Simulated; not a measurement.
Cr, 2 atoms in the cell. It takes space group Cmcm (No. 63, orthorhombic). The conventional cell has a = 2.294 Å, b = 4.934 Å, c = 4.064 Å, α = 90.00°, β = 90.00°, γ = 90.00°. Cr (site symmetry m2m) is surrounded by 8 Cr at 2.29 to 2.62 Å. This isn't the form of Cr at room conditions, which is bcc.

* Program: an electronic-structure code
* Task: band structure
* Functional: r2SCAN
* Potentials or basis: all-electron LAPW, scalar-relativistic
* Cutoff: 358 eV (chosen from the basis error)
* Basis error allowed: 0.001 eV/atom
* k mesh: 13 × 13 × 7
* Occupations: fermi-dirac, width 0.05 eV
* Spin: collinear spin, ferromagnetic start
* Starting moments: [3.0, 3.0] μB

Potentials or basis: all-electron LAPW, scalar-relativistic.

Run with:

```console
$ dft run input.yaml --threads 2 --pin off --max-ram 6144MiB --backend cpu --events-out ev --progress --plain --runs-dir out
```

Hardware: 2 threads of Arm Neoverse V2 (shared host).

How long does it take, and how much memory?

Run time: 78 s on 2 threads of Arm Neoverse V2 (shared host), peak memory 0.85 GiB. Counts: scf iterations 18, plane waves 357, k points 196, bands 21.
